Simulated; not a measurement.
A plane-wave DFT run (scalar-relativistic PAW potentials unless the input names others): input and command.

```yaml
crystal:
  lattice:
    - [2.5651669507, 0.0, 0.0]
    - [0.0, 2.5651669507, 0.0]
    - [0.0, 0.0, 4.1138331039]
  atoms:
    - { symbol: Mn, position: [0.5, 0.5, 0.5], spin: 3.08 }
    - { symbol: Ir, position: [0.0, 0.0, 0.0] }
basis:
  ecutwfc: 420
kpoints:
  mp_grid: { grid: [20, 20, 14] }
hamiltonian:
  xc: PBE-sol
scf:
  occupations: { method: gaussian, width: 0.15 }
  max_iter: 80
output:
  forces: true
  eigenvalues: true
  stress: true
magnetization:
  spin_polarized: true
```

```bash
dft run input.yaml --threads 1 --pin off --max-ram 2560MiB --backend cpu --events-out ev --progress --plain --runs-dir out
```

Task: What will the program do with this input?

Result: The program refuses it, because of an unknown functional (hamiltonian.xc: "pbe" → "PBE-sol"; the functional meant is spelt pbesol). With the sound run's settings it is accepted.

Abridged log:
```
Error: YAML parse error: error: line 14 column 7: hamiltonian.xc: unknown variant `PBE-sol`, expected one of `lda`, `lda-pw`, `pw92`, `pbe`, `pbesol`, `rpbe`, `revpbe`, `blyp`, `pbe0`, `revpbe0`, `b3lyp`, `b3lyp5`, `hse06`, `wpbeh`, `hiss`, `lc_wpbe`, `cam_b3lyp`, `hf`, `r2scan`, `r2scanh`, `r2scan0`, `r2scan50`
  --> <input>:14:7
   |
12 |   mp_grid: { grid: [20, 20, 14] }
13 | hamiltonian:
14 |   xc: PBE-sol
   |       ^ hamiltonian.xc: unknown variant `PBE-sol`, expected one of `lda`, `lda-pw`, `pw92`, `pbe`, `pbesol`, `rpbe`, `revpbe`, `blyp`, `pbe0`, `revpbe0`, `b3lyp`, `b3lyp5`, `hse06`, `wpbeh`, `hiss`, `lc_wpbe`, `cam_b3lyp`, `hf`, `r2scan`, `r2scanh`, `r2scan0`, `r2scan50`
15 | scf:
16 |   occupations: { method: gaussian, width: 0.15 }
   |
```